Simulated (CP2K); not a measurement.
Crystal: GaAs.

```
CELL_PARAMETERS angstrom
3.99359 0.00000 0.00000
-1.99680 3.45855 0.00000
0.00000 0.00000 6.58611
ATOMIC_POSITIONS crystal
As 0.66667 0.33333 0.87402
As 0.33333 0.66667 0.37402
Ga 0.66667 0.33333 0.49998
Ga 0.33333 0.66667 0.99998
```

Measurements of this composition are mostly on another form, of space group No. 216.

Base run:

- Program: CP2K 2026.2
- Functional: PBEsol
- Potentials or basis: POTENTIAL_UZH As GTH-PBE-q5, Ga GTH-PBE-q13; TZVP-MOLOPT-PBE-GTH basis
- Density cutoff: 9184 eV
- k mesh: 8 × 8 × 4
- Occupations: fermi-dirac, width 0.05 eV
- Spin: no spin polarisation

Its results: band gap on the k mesh 0.32 eV, direct; pressure 1.2 GPa.

Question: After a change of settings the same cell gave: band gap on the k mesh 0.35 eV, direct; pressure 8.2 GPa. Which change was it?
A. functional from PBEsol to vdW-DF2
B. functional from PBEsol to r2SCAN
C. functional from PBEsol to optB88-vdW
D. functional from PBEsol to LDA

Answer: A.

Caveats: the potentials were made for another functional, which shifts forces and pressure; the basis of atomic orbitals isn't converged, which shifts pressures, moduli and gaps.

Runs at the PBE level aren't shown here.

Timing: 6 timed runs behind this (inputs of 4 atoms) needed 46 s to 2.2 min of wall time each (median 55 s), on one thread of Arm Neoverse V2. Of these: LDA single point, 46 s; PBEsol single point, 47 s; optB88-vdW single point, 59 s; vdW-DF2 single point, 60 s; r2SCAN single point, 2.2 min. This isn't a like-for-like benchmark. The hosts were shared with other jobs, which can slow a run.
